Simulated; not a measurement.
The system is K2Te.

```
Te K
1.0
     0.00000    4.07600    4.07600
     4.07600    0.00000    4.07600
     4.07600    4.07600    0.00000
Te K
1 2
Direct
  0.00000 0.00000 0.00000
  0.75000 0.75000 0.75000
  0.25000 0.25000 0.25000
```

Base run:

- Program: an electronic-structure code
- Functional: LDA
- Potentials or basis: built-in PAW
- Cutoff: 420 eV (not typed: the program's choice for these potentials)
- k mesh: 6 × 6 × 6
- Occupations: fermi-dirac, width 0.05 eV
- Spin: no spin polarisation

Its results: band gap on the k mesh 1.96 eV, indirect (least direct gap 2.02 eV); pressure -1.2 GPa.

Q: The run is repeated on the same cell with these changes: functional from LDA to PBEsol. What comes out?

A: Band gap on the k mesh 2.12 eV, indirect (least direct gap 2.17 eV); pressure -0.3 GPa.

PBEsol binds less tightly than LDA, so the same cell stands under more pressure.

Caveats: spin-orbit coupling is left out, which moves the levels of the heavy elements; the PAW data sets come from PBE, with cores solved anew for the run's functional, which leaves a small shift of forces and pressure.

Wall time of the runs with 3 atoms in the input: PBEsol band structure, 6.4 s; LDA band structure, 11 s. They ran on 2 threads of Intel Xeon Platinum 8375C (Ice Lake). Each time covers all that its run computed. The hosts were shared, and the program was a development build.
